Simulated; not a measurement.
Crystal: YSb.

```
Sb Y
1.0
     0.00000    3.09500    3.09500
     3.09500    0.00000    3.09500
     3.09500    3.09500    0.00000
Sb Y
1 1
Direct
  0.00000 0.00000 0.00000
  0.50000 0.50000 0.50000
```

Base run:

* Program: an electronic-structure code
* Functional: PBEsol
* Potentials or basis: built-in PAW
* Cutoff: 420 eV (not typed: the program's choice for these potentials)
* k mesh: 6 × 6 × 6
* Occupations: fermi-dirac, width 0.05 eV
* Spin: spin-orbit coupling, no magnetisation

Its results: band gap on the k mesh none (metal or under the smearing width); pressure -2.2 GPa.

Q: The run is repeated on the same cell with these changes: functional from PBEsol to LDA. What comes out?

A: Band gap on the k mesh none (metal or under the smearing width); pressure -4.0 GPa.

LDA binds more tightly than PBEsol, so the same cell stands under less pressure.

Caveats: the PAW data sets come from PBE, with cores solved anew for the run's functional, which leaves a small shift of forces and pressure.

Wall time of the runs with 2 atoms in the input: LDA band structure with spin-orbit coupling, 17 s; PBEsol band structure with spin-orbit coupling, 29 s. They ran on 2 threads of Arm Neoverse V2. This isn't a like-for-like benchmark. The hosts were shared, so the times are rough. The program was a development build.
